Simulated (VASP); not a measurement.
LiHF2, 4 atoms in the cell. Symmetry: R-3m, No. 166, trigonal system. The conventional cell has a = 2.934 Å, b = 2.934 Å, c = 13.100 Å, α = 90.00°, β = 90.00°, γ = 120.00°. Around Li (site symmetry -3m) lie 6 F at 1.99 Å. H (site symmetry -3m) has 2 F at 1.14 Å as nearest neighbours. F (site symmetry 3m) is surrounded by 1 H at 1.14 Å. The cell comes from a database or a generator and needn't be the stable form of this composition.

```yaml
Program: VASP 6.6.1
Task: single point
Functional: PBE
Potentials_or_basis: VASP PAW PBE potentials, release 64 (Li_sv, H, F)
Cutoff: 520 eV
k_mesh: 6 × 6 × 6
Occupations: gaussian, width 0.1 eV
Spin: no spin polarisation
Dipole_correction: no
Further_INCAR_settings: ALGO = Normal; EDIFF = 1e-06; NBANDS = 17
```

Potentials or basis: VASP PAW PBE potentials, release 64 (Li_sv, H, F).

Run with:

```sh
$ cat potpaw_PBE.64/Li_sv/POTCAR potpaw_PBE.64/H/POTCAR potpaw_PBE.64/F/POTCAR > POTCAR
$ mpirun -np 1 vasp_std > vasp.out
```

Hardware: 1 thread of AMD EPYC 9R45 (Zen 5) (shared host).

Problem. How long does it take, and how much memory?

Solution. It took 22 s on 1 thread of AMD EPYC 9R45 (Zen 5), with other jobs on the host, peak memory 0.16 GiB. Counts: scf iterations 13, k points 32.
